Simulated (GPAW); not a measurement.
# NiO (Fm-3m) in GPAW: a series of runs, part 2 of 3

GPAW 26.7.0. Earlier steps stand in the parts before.

## Step 4: Equation of state, mBEEF, collinear spin, ferromagnetic start

run.py

```python
from ase.eos import EquationOfState
from ase.io import Trajectory, read
from ase.units import GPa
from gpaw import GPAW, PW

atoms = read('NiO.cif')
atoms.set_initial_magnetic_moments([1.0, 0.0])

traj = Trajectory('eos.traj', 'w')
volumes, energies = [], []
for x in [0.94, 0.96, 0.98, 1.0, 1.02, 1.04, 1.06]:
    a = atoms.copy()
    a.set_cell(atoms.cell * x**(1 / 3), scale_atoms=True)
    calc = GPAW(mode=PW(800),
                xc='mBEEF',
                kpts={'size': (8, 8, 8), 'gamma': True},
                occupations={'name': 'fermi-dirac', 'width': 0.05},
                nbands=22,
                convergence={'density': 1e-05, 'energy': 1e-05},
                maxiter=150,
                txt=f'eos-{x:.2f}.txt')
    a.calc = calc
    energies.append(a.get_potential_energy(force_consistent=True))
    volumes.append(a.get_volume())
    p = -a.get_stress()[:3].mean() / GPa
    calc.write(f'eos-{x:.2f}.gpw')
    traj.write(a)
    print(f'{x:.2f} {volumes[-1]:10.4f} A^3 {energies[-1]:14.6f} eV {p:9.3f} GPa', flush=True)

v0, e0, B = EquationOfState(volumes, energies, eos='birchmurnaghan').fit()
print(f'V0 = {v0:.4f} A^3, E0 = {e0:.6f} eV, B0 = {B / GPa:.2f} GPa')
```

NiO.cif

```cif
data_NiO
_cell_length_a 2.94991039
_cell_length_b 2.94991039
_cell_length_c 2.94991039
_cell_angle_alpha 60.00000000
_cell_angle_beta 60.00000000
_cell_angle_gamma 60.00000000
_space_group_name_H-M_alt 'P1'
_space_group_name_Hall 'P 1'
_space_group_IT_number 1
loop_
_space_group_symop_operation_xyz
'x,y,z'
loop_
_atom_site_label
_atom_site_type_symbol
_atom_site_symmetry_multiplicity
_atom_site_Wyckoff_symbol
_atom_site_fract_x
_atom_site_fract_y
_atom_site_fract_z
_atom_site_occupancy
Ni1 Ni 1 a 0.0000000000 0.0000000000 0.0000000000 1
O1 O 1 a 0.5000000000 0.5000000000 0.5000000000 1
```

Potentials or basis: GPAW PAW data sets (gpaw-data 1.2.1), pw.

Launch:

```bash
$ OMP_NUM_THREADS=1 python run.py
```

Results (log left out):

| Quantity | Value |
| --- | --- |
| Equilibrium volume | 9.57 Å³/atom (rough: see the caveat) |
| Bulk modulus | 195 GPa (rough) |

Energy against volume, from the lowest point:
| volume (Å³/atom) | energy (meV/atom) |
| --- | --- |
| 8.531 | 83.87 |
| 8.713 | 54.91 |
| 8.894 | 32.72 |
| 9.076 | 16.75 |
| 9.257 | 6.34 |
| 9.439 | 0.93 |
| 9.620 | 0.00 |

Caveat: the PAW data sets were made with another functional, which shifts forces and pressure a little.

## Step 5: Band structure, LDA+U, collinear spin, ferromagnetic start

run.py

```python
from ase.dft.bandgap import bandgap
from ase.io import read, write
from ase.units import GPa
from gpaw import GPAW, PW

atoms = read('POSCAR')
atoms.set_initial_magnetic_moments([1.0, 0.0])

calc = GPAW(mode=PW(800),
            xc='LDA',
            kpts={'size': (8, 8, 8), 'gamma': True},
            occupations={'name': 'fermi-dirac', 'width': 0.05},
            setups={'Ni': ':d,3.5'},
            nbands=22,
            convergence={'density': 1e-05, 'energy': 1e-05},
            maxiter=150,
            txt='gpaw.txt')
atoms.calc = calc
energy = atoms.get_potential_energy()
forces = atoms.get_forces()
stress = atoms.get_stress()
calc.write('gs.gpw')
write('result.traj', atoms)
print(f'Energy: {energy:.6f} eV')
print('Forces (eV/A):')
print(forces.round(4))
print('Stress (GPa):', (stress / GPa).round(3))
print('Moments:', calc.get_magnetic_moments().round(3))
print('Fermi level:', round(calc.get_fermi_level(), 4), 'eV')
print(f'Gap: {bandgap(calc)[0]:.4f} eV, direct: {bandgap(calc, direct=True)[0]:.4f} eV')

path = atoms.cell.bandpath('GXWKGLUWLK,UX', npoints=100, eps=1e-4)
bs_calc = calc.fixed_density(kpts=path, symmetry='off', nbands=31,
                             convergence={'bands': 'CBM+6.0', 'eigenstates': 1e-6}, txt='bands.txt')
bs = bs_calc.band_structure()
bs.write('bs.json')
print(f'Gap on the path: {bandgap(bs_calc)[0]:.4f} eV')
```

POSCAR

```
NiO
1.0
    0.0000000000      2.0859016414      2.0859016414
    2.0859016414      0.0000000000      2.0859016414
    2.0859016414      2.0859016414      0.0000000000
Ni O
1 1
Direct
    0.0000000000      0.0000000000      0.0000000000
    0.5000000000      0.5000000000      0.5000000000
```

Potentials or basis: the program's PAW data sets (release 1.2.1) made for this functional, pw.

Launch:

```bash
$ OMP_NUM_THREADS=1 python run.py
```

Hardware: 1 thread of AMD EPYC 9R45 (Zen 5), shared host.

The run converged. Its results:

- Free energy: -14.4310 eV
- Pressure: -5.7 GPa
- Band gap on the k mesh: 0.71 eV, indirect (least direct gap 1.72 eV)
- Band gap along the path: 0.71 eV, indirect (least direct gap 1.58 eV)
- Net moment: 2.00 μB per cell
- Site moments: Ni +1.70; O +0.21 μB

Levels at the corners of the path, in eV from the valence-band top:
Spin up:
| point | band 9 | band 10 | band 11 | band 12 | band 13 |
| --- | --- | --- | --- | --- | --- |
| Γ | -4.09 | -2.43 | -2.43 | -2.43 | 1.88 |
| X | -3.81 | -3.69 | -3.12 | -3.12 | 6.16 |
| W | -3.12 | -2.96 | -2.96 | -1.97 | 8.59 |
| K | -3.24 | -2.82 | -2.79 | -1.68 | 7.85 |
| Γ | -4.09 | -2.43 | -2.43 | -2.43 | 1.88 |
| L | -3.44 | -2.55 | 0.00 | 0.00 | 5.76 |
| U | -3.24 | -2.82 | -2.79 | -1.68 | 7.85 |
| W | -3.12 | -2.96 | -2.96 | -1.97 | 8.59 |
| L | -3.44 | -2.55 | 0.00 | 0.00 | 5.76 |
| K | -3.24 | -2.82 | -2.79 | -1.68 | 7.85 |
| U | -3.24 | -2.82 | -2.79 | -1.68 | 7.85 |
| X | -3.81 | -3.69 | -3.12 | -3.12 | 6.16 |
Spin down:
| point | band 8 | band 9 | band 10 | band 11 | band 12 | band 13 |
| --- | --- | --- | --- | --- | --- | --- |
| Γ | -1.92 | -1.92 | -1.92 | 0.71 | 0.71 | 2.27 |
| X | -3.35 | -1.81 | -1.81 | 1.19 | 1.78 | 6.66 |
| W | -1.86 | -1.86 | -1.81 | 1.64 | 2.25 | 9.22 |
| K | -2.36 | -1.94 | -1.56 | 1.86 | 2.31 | 8.33 |
| Γ | -1.92 | -1.92 | -1.92 | 0.71 | 0.71 | 2.27 |
| L | -1.76 | -1.76 | -1.36 | 3.51 | 3.51 | 6.00 |
| U | -2.36 | -1.94 | -1.56 | 1.86 | 2.31 | 8.33 |
| W | -1.86 | -1.86 | -1.81 | 1.64 | 2.25 | 9.22 |
| L | -1.76 | -1.76 | -1.36 | 3.51 | 3.51 | 6.00 |
| K | -2.36 | -1.94 | -1.56 | 1.86 | 2.31 | 8.33 |
| U | -2.36 | -1.94 | -1.56 | 1.86 | 2.31 | 8.33 |
| X | -3.35 | -1.81 | -1.81 | 1.19 | 1.78 | 6.66 |

Caveat: the stock nickel data set gives pressures a few GPa off other programs; a cell with one magnetic atom can't hold antiferromagnetic order, which such compounds often take.

## Step 6: Band structure, optPBE-vdW, collinear spin, ferromagnetic start

run.py

```python
from ase.dft.bandgap import bandgap
from ase.io import write
from ase.spacegroup import crystal
from gpaw import GPAW, PW

# Ni 4a
# O 4b
atoms = crystal(['Ni', 'O'],
                basis=[[0.0, 0.0, 0.0],
                       [0.5, 0.0, 0.0]],
                spacegroup=225, setting=1,  # Fm-3m
                cellpar=[4.17180328, 4.17180328, 4.17180328, 90.0, 90.0, 90.0],
                primitive_cell=True)
atoms.set_initial_magnetic_moments([1.0, 0.0])

calc = GPAW(mode=PW(800),
            xc={'name': 'optPBE-vdW', 'backend': 'libvdwxc'},
            kpts={'size': (8, 8, 8), 'gamma': True},
            occupations={'name': 'fermi-dirac', 'width': 0.05},
            nbands=22,
            convergence={'density': 1e-05, 'energy': 1e-05},
            maxiter=150,
            txt='gpaw.txt')
atoms.calc = calc
energy = atoms.get_potential_energy()
forces = atoms.get_forces()
calc.write('gs.gpw')
write('result.traj', atoms)
print(f'Energy: {energy:.6f} eV')
print('Forces (eV/A):')
print(forces.round(4))
print('Moments:', calc.get_magnetic_moments().round(3))
print('Fermi level:', round(calc.get_fermi_level(), 4), 'eV')
print(f'Gap: {bandgap(calc)[0]:.4f} eV, direct: {bandgap(calc, direct=True)[0]:.4f} eV')

path = atoms.cell.bandpath('GXWKGLUWLK,UX', npoints=60, eps=1e-4)
bs_calc = calc.fixed_density(kpts=path, symmetry='off', nbands=31,
                             convergence={'bands': 'CBM+6.0', 'eigenstates': 1e-6}, txt='bands.txt')
bs = bs_calc.band_structure()
bs.write('bs.json')
print(f'Gap on the path: {bandgap(bs_calc)[0]:.4f} eV')
```

Potentials or basis: GPAW PAW data sets (gpaw-data 1.2.1), pw.

Launch:

```bash
$ OMP_NUM_THREADS=1 python run.py
```

gpaw.txt:

```text
__  _  _
 | _ |_)|_||  |
 |__||  | ||/\| - 26.7.0

Input parameters:
  mode=PW(ecut=800.0),
  convergence={'density': 1e-05, 'energy': 1e-05},
  kpts=MonkhorstPack(size=(8, 8, 8), gamma=True),
  maxiter=150,
  nbands=22,
  occupations=Occupations(name='fermi-dirac', width=0.05),
  xc=XC(name='optPBE-vdW', backend='libvdwxc')

Diagonalizing LCAO Hamiltonian
Converting LCAO to pw mode

              O

       Ni

Atoms  # Å, Bohr magnetons
|   | symbol |        x |        y |        z |    initial magnetic moments |
|---|--------|----------|----------|----------|-----------------------------|
| 0 |     Ni | 0.000000 | 0.000000 | 0.000000 | ( 0.0000,  0.0000,  1.0000) |
| 1 |      O | 2.085902 | 2.085902 | 2.085902 | ( 0.0000,  0.0000,  0.0000) |

Unit cell  # Å
| periodic |        x |        y |        z |  lengths |    angles |
|----------|----------|----------|----------|----------|-----------|
|      yes | 0.000000 | 2.085902 | 2.085902 | 2.949910 | 60.000000 |
|      yes | 2.085902 | 0.000000 | 2.085902 | 2.949910 | 60.000000 |
|      yes | 2.085902 | 2.085902 | 0.000000 | 2.949910 | 60.000000 |

Number of symmetries: 48
Symmetry operations  # r_c * U_cc + t_c -> r_c
|    | kind |            matrix            |
|----|------|------------------------------|
|  0 |  σ   |  1, 0, 0,  1, 0,-1,  1,-1, 0 |
|  1 |  C2  |  1, 0, 0,  1,-1, 0,  1, 0,-1 |
|  2 |  E   |  1, 0, 0,  0, 1, 0,  0, 0, 1 |
|  3 |  σ   |  1, 0, 0,  0, 0, 1,  0, 1, 0 |
|  4 |  C4  |  1, 0,-1,  1, 0, 0,  1,-1, 0 |
|  5 |  S6  |  1, 0,-1,  1,-1, 0,  1, 0, 0 |
|  6 |  σ   |  1, 0,-1,  0, 1,-1,  0, 0,-1 |
|  7 |  C3  |  1, 0,-1,  0, 0,-1,  0, 1,-1 |
|  8 |  S6  |  1,-1, 0,  1, 0, 0,  1, 0,-1 |
|  9 |  C4  |  1,-1, 0,  1, 0,-1,  1, 0, 0 |
| 10 |  C3  |  1,-1, 0,  0,-1, 1,  0,-1, 0 |
| 11 |  σ   |  1,-1, 0,  0,-1, 0,  0,-1, 1 |
| 12 |  σ   |  0, 1, 0,  1, 0, 0,  0, 0, 1 |
| 13 |  C4  |  0, 1, 0,  0, 1,-1, -1, 1, 0 |
| 14 |  C3  |  0, 1, 0,  0, 0, 1,  1, 0, 0 |
| 15 |  S6  |  0, 1, 0, -1, 1, 0,  0, 1,-1 |
| 16 |  C2  |  0, 1,-1,  1, 0,-1,  0, 0,-1 |
| 17 |  σ   |  0, 1,-1,  0, 1, 0, -1, 1, 0 |
| 18 |  S4  |  0, 1,-1,  0, 0,-1,  1, 0,-1 |
| 19 |  C4  |  0, 1,-1, -1, 1, 0,  0, 1, 0 |
| 20 |  C3  |  0, 0, 1,  1, 0, 0,  0, 1, 0 |
| 21 |  σ   |  0, 0, 1,  0, 1, 0,  1, 0, 0 |
| 22 |  S6  |  0, 0, 1,  0,-1, 1, -1, 0, 1 |
| 23 |  C4  |  0, 0, 1, -1, 0, 1,  0,-1, 1 |
| 24 |  S4  |  0, 0,-1,  1, 0,-1,  0, 1,-1 |
| 25 |  C3  |  0, 0,-1,  0, 1,-1,  1, 0,-1 |
| 26 |  C2  |  0, 0,-1,  0,-1, 0, -1, 0, 0 |
| 27 |  S6  |  0, 0,-1, -1, 0, 0,  0,-1, 0 |
| 28 |  S4  |  0,-1, 1,  1,-1, 0,  0,-1, 0 |
| 29 |  C4  |  0,-1, 1,  0, 0, 1, -1, 0, 1 |
| 30 |  C2  |  0,-1, 1,  0,-1, 0,  1,-1, 0 |
| 31 |  σ   |  0,-1, 1, -1, 0, 1,  0, 0, 1 |
| 32 |  C3  |  0,-1, 0,  1,-1, 0,  0,-1, 1 |
| 33 |  S6  |  0,-1, 0,  0, 0,-1, -1, 0, 0 |
| 34 |  S4  |  0,-1, 0,  0,-1, 1,  1,-1, 0 |
| 35 |  C2  |  0,-1, 0, -1, 0, 0,  0, 0,-1 |
| 36 |  C2  | -1, 1, 0,  0, 1, 0,  0, 1,-1 |
| 37 |  S6  | -1, 1, 0,  0, 1,-1,  0, 1, 0 |
| 38 |  S4  | -1, 1, 0, -1, 0, 1, -1, 0, 0 |
| 39 |  C3  | -1, 1, 0, -1, 0, 0, -1, 0, 1 |
| 40 |  S6  | -1, 0, 1,  0, 0, 1,  0,-1, 1 |
| 41 |  C2  | -1, 0, 1,  0,-1, 1,  0, 0, 1 |
| 42 |  C3  | -1, 0, 1, -1, 1, 0, -1, 0, 0 |
| 43 |  S4  | -1, 0, 1, -1, 0, 0, -1, 1, 0 |
| 44 |  C2  | -1, 0, 0,  0, 0,-1,  0,-1, 0 |
| 45 |  i   | -1, 0, 0,  0,-1, 0,  0, 0,-1 |
| 46 |  σ   | -1, 0, 0, -1, 1, 0, -1, 0, 1 |
| 47 |  C2  | -1, 0, 0, -1, 0, 1, -1, 1, 0 |

BZ-sampling:
  Number of BZ points: 512
  Number of IBZ points: 29

  Monkhorst-Pack size: [8, 8, 8]
  Monkhorst-Pack shift: [0.0625, 0.0625, 0.0625]

K-points  # in reciprocal-cell coordinates
|     |                                coordinates |     weight |
[... 80 lines left out ...]
    |   2p |  4.000 |      -9.029 |    0.598 |
    |    s |        |       3.251 |    0.688 |
    |    p |        |      18.182 |    0.598 |
    |    d |        |       0.000 |    0.619 |

    Using partial waves for O as LCAO basis

Reference energy: -43408.850748  # eV

eigensolver:
  PPCG
  Converge bands: occupied
  niter=2

density mixing:
  MSR1-Mixer
  Pratt-step length: 0.05
  Maximum mixing coefficient: 0.75
  Old densities: 10
  SVD Regularization: 0.005
  Good broyden scale: 1.0
  Trust region scale: 1.0
  Backstep threshold: 4.0
  History deletion threshold: 6.0
  Fourier metric: weight=20.0, sigma=0.015

occupation numbers:
  Fermi-Dirac:
    width: 0.0500  # eV

poisson solver:
  ecut: 6400.0  # eV

xc functional:
  name: vdW-optPBE with libvdwxc
  Mode: serial
  Semilocal: GGA_X_OPTPBE_VDW+LDA_C_PW with 2 nearest neighbor stencil
  Corresponding non-local functional: vdW-DF
  Local blocksize: 40 x 40 x 40
  PAW datasets: PBE

convergence criteria:
- Maximum integral of absolute [dens]ity change: 1e-05 electrons / valence electron
- Maximum [total energy] change in last 3 cyles: 1e-05 eV / valence electron
- Maximum integral of absolute [eigenst]ate change: 4e-08 eV^2 / valence electron
maximum number of iterations: 150

SCF iterations
|iter     | |      energy | eigst |  dens |  magmom |
|---------|-|-------------|-------|-------|---------|
|iter:   1| |  -32.007109 | +0.10 |       |  +1.0004|
|iter:   2| |  -31.864532 | -2.38 | -1.08 |  +0.9913|
|iter:   3| |  -31.520785 | -2.15 | -1.12 |  +0.8582|
|iter:   4| |  -31.596035 | -2.66 | -1.72 |  +0.8501|
|iter:   5| |  -31.514333 | -3.34 | -1.60 |  +0.8363|
|iter:   6| |  -31.524925 | -3.44 | -2.09 |  +0.8328|
|iter:   7| |  -31.526240 | -5.60 | -2.44 |  +0.8596|
|iter:   8| |  -31.538866 | -3.47 | -2.43 |  +1.2179|
|iter:   9| |  -31.540580 | -4.01 | -2.54 |  +1.3799|
|iter:  10| |  -31.432619 | -2.50 | -2.41 |  +2.4455|
|iter:  11| |  -31.539321 | -2.45 | -1.63 |  +1.2868|
|iter:  12| |  -31.539344 | -4.96 | -2.91 |  +1.2890|
|iter:  13| |  -31.539805 | -5.49 | -2.97 |  +1.3413|
|iter:  14| |  -31.539968 | -5.55 | -2.59 |  +1.3625|
|iter:  15| |  -31.542564 | -4.64 | -2.76 |  +1.4551|
|iter:  16| |  -31.541465 | -5.58 | -2.52 |  +1.4244|
|iter:  17| |  -31.541545 | -7.44c| -2.59 |  +1.4272|
|iter:  18| |  -31.540851 | -5.93 | -2.59 |  +1.4054|
|iter:  19| |  -31.539316 | -4.39 | -2.68 |  +1.2841|
|iter:  20| |  -31.538548 | -4.41 | -2.82 |  +1.1679|
|iter:  21| |  -31.535495 | -4.36 | -2.66 |  +1.0399|
|iter:  22| |  -31.539901 | -3.57 | -2.46 |  +1.3536|
|iter:  23| |  -31.537614 | -3.78 | -2.83 |  +1.1140|
|iter:  24| |  -31.541103 | -3.56 | -2.50 |  +1.4116|
|iter:  25| |  -31.537892 | -3.58 | -2.70 |  +1.1274|
|iter:  26| |  -31.540837 | -3.80 | -2.53 |  +1.3887|
|iter:  27| |  -31.547427 | -3.97 | -2.46 |  +1.5760|
|iter:  28| |  -31.550631 | -4.16 | -2.38 |  +1.7279|
|iter:  29| |  -31.545595 | -4.08 | -2.73 |  +1.5440|
|iter:  30| |  -31.542639 | -4.47 | -2.60 |  +1.4565|
|iter:  31| |  -31.549836 | -3.39 | -2.50 |  +1.8313|
|iter:  32| |  -31.548603 | -4.03 | -2.52 |  +1.6406|
|iter:  33| |  -31.541042 | -3.85 | -2.79 |  +1.4228|
|iter:  34| |  -31.547887 | -3.99 | -2.79 |  +1.6201|
|iter:  35| |  -31.550664 | -3.94 | -2.79 |  +1.8062|
|iter:  36| |  -31.549699 | -4.42 | -2.75 |  +1.6925|
|iter:  37| |  -31.550543 | -5.05 | -3.15 |  +1.7499|
|iter:  38| |  -31.550209 | -5.70 | -3.39 |  +1.7222|
|iter:  39| |  -31.550355 | -6.54 | -3.79 |  +1.7328|
|iter:  40| |  -31.550322c| -7.81c| -4.33 |  +1.7302|
|iter:  41| |  -31.550327c| -7.97c| -5.28c|  +1.7305|

Converged in 41 steps
Energy contributions relative to reference atoms: (reference = -43408.850748)

Energy contributions:
  Kinetic:          34.729289
  Coulomb:         -29.573549
  Zero:              0.233766
  External:          0.000000
  Xc:              -36.934254
  Entropy:          -0.011158
  Spinorbit:         0.000000
  ----------------------------
  Free energy:     -31.555905
  Extrapolated:    -31.550327

dipole moment: (-8.334767, -8.334767, -8.334767)  # |e|*Ang

Total magnetic moment: (0.000000, 0.000000, 1.730536)

Local magnetic moments
|        x |        y |        z |
|----------|----------|----------|
| 0.000000 | 0.000000 | 1.433829 |  # Ni   0
| 0.000000 | 0.000000 | 0.212246 |  # O    1

Fermi level: 8.119
Eigenvalues  # (at kpt = [0.000, 0.000, 0.000])
| band index |      eig [eV] | occ [0-1] |      eig [eV] | occ [0-1] |
|------------|---------------|-----------|---------------|-----------|
|          0 |       -56.635 |     1.000 |       -54.933 |     1.000 |
|        ... |               |           |               |           |
|          4 |         4.940 |     1.000 |         5.457 |     1.000 |
|          5 |         4.940 |     1.000 |         5.457 |     1.000 |
|          6 |         4.940 |     1.000 |         5.457 |     1.000 |
|          7 |         5.040 |     1.000 |         6.190 |     1.000 |
|          8 |         5.040 |     1.000 |         6.190 |     1.000 |
|          9 |         5.379 |     1.000 |         6.190 |     1.000 |
[... 8 lines left out ...]
|         18 |        30.102 |     0.000 |        30.556 |     0.000 |
|         19 |        30.102 |     0.000 |        30.556 |     0.000 |
|        ... |               |           |               |           |
|         21 |        33.900 |     0.000 |        34.542 |     0.000 |

No gap
No difference between direct/indirect transitions

Forces  # eV/Ang
|       x |        y |        z |
|---------|----------|----------|
| 0.00000 | -0.00000 | -0.00000 |  # Ni   0
| 0.00000 |  0.00000 |  0.00000 |  # O    1

# Writing to gs.gpw (mode='')
```

Hardware: 1 thread of AMD EPYC 9R45 (Zen 5), shared host.

Results:

```
Free energy             : -31.5559 eV
Band gap along the path : none (metal or under the smearing width)
Net moment              : 1.73 μB per cell
Site moments            : Ni +1.43; O +0.21 μB
```

Levels at the corners of the path, in eV from the Fermi level:
Spin up:
```csv
point,band 9,band 10,band 11,band 12,band 13
Γ,-3.08,-2.74,-2.74,-2.74,1.58
X,-2.73,-2.15,-1.71,-1.71,6.08
W,-1.99,-1.99,-1.71,-1.19,8.39
K,-1.84,-1.82,-1.60,-1.14,7.72
Γ,-3.08,-2.74,-2.74,-2.74,1.58
L,-2.02,-1.49,0.32,0.32,5.67
U,-1.84,-1.82,-1.60,-1.14,7.72
W,-1.99,-1.99,-1.71,-1.19,8.39
L,-2.02,-1.49,0.32,0.32,5.67
K,-1.84,-1.82,-1.60,-1.14,7.72
U,-1.84,-1.82,-1.60,-1.14,7.72
X,-2.73,-2.15,-1.71,-1.71,6.08
```
Spin down:
| point | band 6 | band 7 | band 8 | band 9 | band 10 | band 11 | band 12 | band 13 |
| --- | --- | --- | --- | --- | --- | --- | --- | --- |
| Γ | -2.66 | -2.66 | -1.93 | -1.93 | -1.93 | -0.66 | -0.66 | 1.93 |
| X | -4.00 | -4.00 | -2.91 | -0.81 | -0.81 | -0.22 | 0.35 | 6.51 |
| W | -5.88 | -5.30 | -1.16 | -1.16 | -0.81 | 0.21 | 0.96 | 8.91 |
| K | -5.94 | -4.55 | -1.73 | -0.95 | -0.72 | 0.48 | 0.98 | 8.15 |
| Γ | -2.66 | -2.66 | -1.93 | -1.93 | -1.93 | -0.66 | -0.66 | 1.93 |
| L | -4.94 | -4.94 | -1.01 | -1.01 | -0.63 | 2.22 | 2.22 | 5.84 |
| U | -5.94 | -4.55 | -1.73 | -0.95 | -0.72 | 0.48 | 0.98 | 8.15 |
| W | -5.88 | -5.30 | -1.16 | -1.16 | -0.81 | 0.21 | 0.96 | 8.91 |
| L | -4.94 | -4.94 | -1.01 | -1.01 | -0.63 | 2.22 | 2.22 | 5.84 |
| K | -5.94 | -4.55 | -1.73 | -0.95 | -0.72 | 0.48 | 0.98 | 8.15 |
| U | -5.94 | -4.55 | -1.73 | -0.95 | -0.72 | 0.48 | 0.98 | 8.15 |
| X | -4.00 | -4.00 | -2.91 | -0.81 | -0.81 | -0.22 | 0.35 | 6.51 |

Caveat: the PAW data sets were made with another functional, which shifts forces and pressure a little; a cell with one magnetic atom can't hold antiferromagnetic order, which such compounds often take; semilocal functionals often make such compounds metallic where correlation or magnetic order opens a gap, which also shifts bond lengths.

## Step 7: Overview

```csv
task,level,potentials or basis,U,band path,band points,gap on the mesh (eV),pressure (GPa),moment (μB)
band structure,PBE+U,"GPAW PAW data sets (gpaw-data 1.2.1), pw",Ni d U = 6.2 eV,"GXWKGLUWLK,UX",80,2.38,15.1,2.00
equation of state,mBEEF,"GPAW PAW data sets (gpaw-data 1.2.1), pw",-,-,-,-,-,-
band structure,LDA+U,"the program's PAW data sets (release 1.2.1) made for this functional, pw",Ni d U = 3.5 eV,"GXWKGLUWLK,UX",100,0.71,-5.7,2.00
band structure,optPBE-vdW,"GPAW PAW data sets (gpaw-data 1.2.1), pw",-,"GXWKGLUWLK,UX",60,-,-,1.73
```

Alike in all rows: spin collinear, ferromagnetic start; cell as given; k mesh 8 × 8 × 8; cutoff (eV) 800; smearing fermi-dirac 0.05 eV.

Caveats: a cell with one magnetic atom can't hold antiferromagnetic order, which such compounds often take (some runs); the stock nickel data set gives pressures a few GPa off other programs (some runs); the PAW data sets were made with another functional, which shifts forces and pressure a little (some runs); semilocal functionals often make such compounds metallic where correlation or magnetic order opens a gap, which also shifts bond lengths (some runs).

Total energies depend on the potentials used, so only differences within one code and one set of settings carry meaning.

(Continued in part 3 of 3.)
